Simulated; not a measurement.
## Cu under changes of volume

One of the cells (11.994 Å³/atom); the others are scaled copies at fixed shape and fractional positions:

```xyz
2
Lattice="1.2185 -3.9764 0.0000 1.2185 3.9764 0.0000 0.0000 0.0000 2.4755" Properties=species:S:1:pos:R:3 pbc="T T T"
Cu    1.2185   -2.9118    1.8566
Cu    1.2185    2.9118    0.6189
```

This isn't the form of Cu at room conditions, which is fcc.

| Item | Value |
| --- | --- |
| Program | unnamed code |
| Functional | r2SCAN |
| Potentials or basis | all-electron LAPW, scalar-relativistic |
| Cutoff | 329 eV (chosen from the basis error) |
| Basis error allowed | 0.001 eV/atom |
| k mesh | 11 × 11 × 11 |
| Occupations | fermi-dirac, width 0.05 eV |
| Spin | no spin polarisation |

```tsv
volume (Å³/atom)	energy over the lowest point (meV/atom)	pressure (GPa)	largest force (eV/Å)
11.274	23.03	10.8	0.095
11.514	9.93	6.8	0.062
11.754	2.48	3.3	0.033
11.994	0.00	0.2	0.006
12.234	?	?	?
12.474	7.78	-5.1	0.042
12.714	17.10	-7.3	0.063
```

What does the run at 12.234 Å³/atom give?

Energy over the lowest point 1.93 meV/atom; pressure -2.6 GPa; largest force 0.019 eV/Å.

Worked out: A Birch-Murnaghan fit of order 3 (a polynomial in V^(-2/3)) to the other rows has its minimum at 12.00 Å³/atom with B0 = V·E''(V) = 147 GPa and B' = 5.1 at fixed shape and positions, which overstates the stiffness. It gives 1.94 meV/atom at 12.234 Å³/atom, against the run's 1.93, and -dE/dV = -2.7 GPa, against -2.6.

Energies are extrapolated to zero smearing.

Cost: 7 timed runs behind this (r2SCAN single point; inputs of 2 atoms) took 80 s to 1.7 min of wall time each (median 96 s), on one thread of Intel Xeon at 2.5 GHz (Skylake/Cascade Lake). Launch command: `dft run input.yaml --threads 1 --pin off --max-ram 3072MiB --backend cpu --events-out ev --progress --plain --runs-dir out`. The hosts were shared with other jobs. The program was a development build.
